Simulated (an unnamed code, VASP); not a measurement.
One calculation of SnS, two programs

```
Sn S
1.0
     0.00000    2.88054    2.88054
     2.88054    0.00000    2.88054
     2.88054    2.88054    0.00000
Sn S
1 1
Direct
  0.50000 0.50000 0.50000
  0.00000 0.00000 0.00000
```

Change from the starting cell: volume scaled by 0.98.

Alike in both runs: task single point; functional PBEsol; k mesh 8 × 8 × 8; occupations fermi-dirac, width 0.05 eV; no spin polarisation.

```csv
,VASP,unnamed code
version,VASP 6.6.1,unnamed code
potentials or method,"VASP PAW PBE potentials, release 64 (Sn_d, S)",unnamed-code PAW
plane-wave cutoff (eV),520,420
valence electrons in the cell,20,20
```

|  | VASP | unnamed code | unnamed code less VASP |
| --- | --- | --- | --- |
| gap on the k mesh at the Fermi level (eV) | 0.69 | 0.68 | 0.000 |
| least direct gap on the mesh (eV) | 0.82 | 0.82 | +0.001 |
| pressure (GPa) | -0.7 | -0.7 | 0.00 |

Caveats: spin-orbit coupling is left out, which moves the levels of the heavy elements; the PAW data sets were made with another functional, which shifts forces and pressure a little (VASP); the PAW data sets come from PBE, with cores solved anew for the run's functional, which leaves a small shift of forces and pressure (unnamed code). A k mesh can miss the band edges.

Run times:

- unnamed code: 1.9 s of wall time on 1 thread of an Intel Xeon at 2.3 GHz, started by `dft run input.yaml --threads 1 --pin off --max-ram 3584MiB --backend cpu --events-out ev --progress --plain --runs-dir out`.

Each time is that of a single run on a host shared with other jobs, which can slow it. A run may also have computed things that aren't shown. The unnamed code was a development build. These times show the scale of the cost.
